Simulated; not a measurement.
## Electrostatic potentials at the O nuclei in VO2

Cell: an entry of the Crystallography Open Database (COD), its atoms then relaxed with PBE in this cell.

Space group P2_1/c (No. 14); a = 5.3489, b = 4.5170, c = 5.3750 Å, β = 115.24°.

```
site  Wyckoff  site symmetry       x       y       z
   V       4e              1  0.2470  0.0061  0.2320
  O5       4e              1  0.1019  0.7962  0.8970
  O9       4e              1  0.4010  0.3029  0.0966
```

One atom of each set is listed.

Computed with an electronic-structure code: DFT, PBE, plane waves and PAW, scalar-relativistic, collinear spin, 420 eV cutoff, Γ-centred 8×8×8 k-points, Fermi–Dirac smearing 0.05 eV. Start moments as typed (μB): 1 on each V, none on the rest.

The potential at a nucleus is that of all electrons and the other nuclei. A higher potential binds the core electrons more strongly, so differences between sites of one element are the initial-state part of core-level shifts.

Question: Rank the O sites by the potential at the nucleus, lowest first, and give each against the lowest.
A. O5: 3 V at 1.88–1.96 Å
B. O9: 3 V at 1.88–1.97 Å

Answer: B (0.00 V), A (0.18 V).

At this cell the PBE pressure is 4 GPa, with principal stresses up to 5 GPa in size, so it isn't the equilibrium cell of PBE. Semilocal functionals can leave a metal where correlation in the d or f shell opens a gap in the real compound, and that would change the values at and beside V. All moments are parallel here, as the start or the cell imposes; many such compounds order antiparallel, where fields and spin densities carried over to other atoms largely cancel. The magnetic order is the one that the run reached from its start moments, not necessarily the measured one.

Time and hardware: the run behind this (12 atoms in its input) needed 5.3 min of wall time on 4 threads of AMD EPYC 7B13 (Zen 3), with a peak memory of 2.3 GiB. The command was `dft run input.yaml --threads 4 --pin off --max-ram 8192MiB --backend cpu --events-out ev --progress --plain --runs-dir out`. The host was shared, so the time is rough. The program was a development build.
